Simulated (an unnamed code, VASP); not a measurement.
## TiNi in VASP and in the unnamed code

```
CELL_PARAMETERS angstrom
2.85293 0.00000 -0.05534
0.00000 4.01529 0.00000
-0.73884 0.00000 4.63022
ATOMIC_POSITIONS crystal
Ti 0.39740 0.75000 0.71394
Ti 0.60260 0.25000 0.28606
Ni 0.05160 0.75000 0.17171
Ni 0.94840 0.25000 0.82829
```

Alike in both runs: functional PBEsol; k mesh 8 × 6 × 4; occupations gaussian, width 0.1 eV; no spin polarisation.

The unnamed code relaxed the structure, and its values are those at the end. VASP's run is a single point on that final structure, the one shown.

|  | VASP | unnamed code |
| --- | --- | --- |
| version | VASP 6.6.1 | unnamed code |
| potentials or method | VASP PAW PBE potentials, release 64 (Ti_sv, Ni) | scalar-relativistic, plane waves, PAW |
| plane-wave cutoff (eV) | 520 | 420 |
| valence electrons in the cell | 44 | 60 |

|  | VASP | unnamed code | unnamed code less VASP |
| --- | --- | --- | --- |
| gap on the k mesh at the Fermi level (eV) | none | none | - |
| pressure (GPa) | -0.2 | -0.1 | +0.13 |
| rms of the force components (eV/Å) | 0.020 | 0.022 | +0.0017 |

A gap of «none» marks a metal or a gap that the smearing closes. The functional is the same, so the differences come from potentials, cutoffs and numerics. The two sets of potentials don't hold the same shells in valence.

Caveats: the PAW data sets were made with another functional, which shifts forces and pressure a little (VASP). Spin polarisation is off, so any magnetic state and its effect on volume and gap are missing.

Time and hardware:

- unnamed code: 60 s of wall time on 1 thread of an Intel Xeon Platinum 8259CL (Skylake/Cascade Lake), started by `dft run input.yaml --threads 1 --pin off --max-ram 2560MiB --backend cpu --events-out ev --progress --plain --runs-dir out`.

Each run was timed once on a shared host, so it is rough. The unnamed code's time covers its whole relaxation, of 7 steps. The unnamed code was a development build. These times show the scale of the cost.
